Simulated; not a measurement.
Coordination and O-17 quadrupole coupling in SnPb2O4

Cell: a computed structure from the Materials Project (it need not be an observed phase).

```cif
data_SnPb2O4
_symmetry_space_group_name_H-M 'P4_2/mbc'
_symmetry_Int_Tables_number 135
_cell_length_a 8.8020
_cell_length_b 8.8020
_cell_length_c 6.3584
_cell_angle_alpha 90.000
_cell_angle_beta 90.000
_cell_angle_gamma 90.000
loop_
_atom_site_label
_atom_site_type_symbol
_atom_site_symmetry_multiplicity
_atom_site_Wyckoff_symbol
_atom_site_fract_x
_atom_site_fract_y
_atom_site_fract_z
Sn Sn 4 d 0.0000 0.5000 0.7500
Pb Pb 8 h 0.3575 0.6611 0.0000
O13 O 8 h 0.3761 0.0961 0.5000
O21 O 8 g 0.1653 0.3347 0.7500
```

One atom of each set is listed.

All values are calculated (DFT, r2SCAN, plane waves and PAW, scalar-relativistic, 500 eV cutoff, Γ-centred 3×3×3 k-points, Fermi–Dirac smearing 0.02 eV), not measured.

Q(O-17) = -25.58 mb.

Question: Order the O environments from the weakest to the strongest quadrupole coupling.
A. O21: 1 Sn at 2.06 Å, 2 Pb at 2.21 Å
B. O13: 2 Sn at 2.11 Å, 1 Pb at 2.32 Å; also 1 Pb at 2.83 Å

Answer: B (3.60 MHz, η = 0.43), A (4.69 MHz, η = 0.26).

At O13 and O21 V_zz stands upright on the plane through its three neighbours (within 12°) in each case. Like point charges on the first shell alone (each adding as 1/d³) would give the same order.

Without spin–orbit coupling the gradients at and beside Pb can be off by some per cent, at some sites by more.

The run behind this (28 atoms in its input) took 2.1 min (wall time) on one thread of Intel Xeon Platinum 8488C (Sapphire Rapids). Command: `dft run input.yaml --threads 1 --pin off --max-ram 2560MiB --backend cpu --events-out ev --progress --plain --runs-dir out`. The host was shared, and the program was a development build.
